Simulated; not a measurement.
# One geometry of TiSi, one setting changed: set of potentials

Method: DFT PBE, scalar-relativistic, plane waves. The atoms stay where they are, in a cell that isn't relaxed at these levels; pressure is positive in compression.

```
CELL_PARAMETERS angstrom
3.61800 0.00000 0.00000
0.00000 6.49200 0.00000
0.00000 0.00000 4.97300
ATOMIC_POSITIONS crystal
Ti 0.00000 0.50000 0.00000
Ti 0.50000 0.50000 0.50000
Ti 0.50000 0.00000 0.50000
Ti 0.00000 0.00000 0.00000
Si 0.00000 0.76600 0.62500
Si 0.00000 0.23400 0.62500
Si 0.50000 0.28800 0.07800
Si 0.50000 0.71200 0.07800
```

The Γ-centred k-mesh is 10×6×8 and the occupation rule is Gaussian smearing, 0.1 eV. The spin treatment is unpolarised.

```tsv
set of potentials	cutoff (eV)	gap on mesh (eV)	P (GPa)	largest force (eV/Å)
PAW (default set)	420	metal	17.6	3.482
PAW (harder set)	740	metal	17.6	3.486
norm-conserving potentials	1155	metal	17.5	3.488
```

Run times: 3 timed runs behind this (PBE single point; inputs of 8 atoms) took 74 s to 5 min of wall time each, on 2 threads of Intel Xeon at 2.5 GHz (Skylake/Cascade Lake). The hosts were shared with other jobs. The program was a development build.
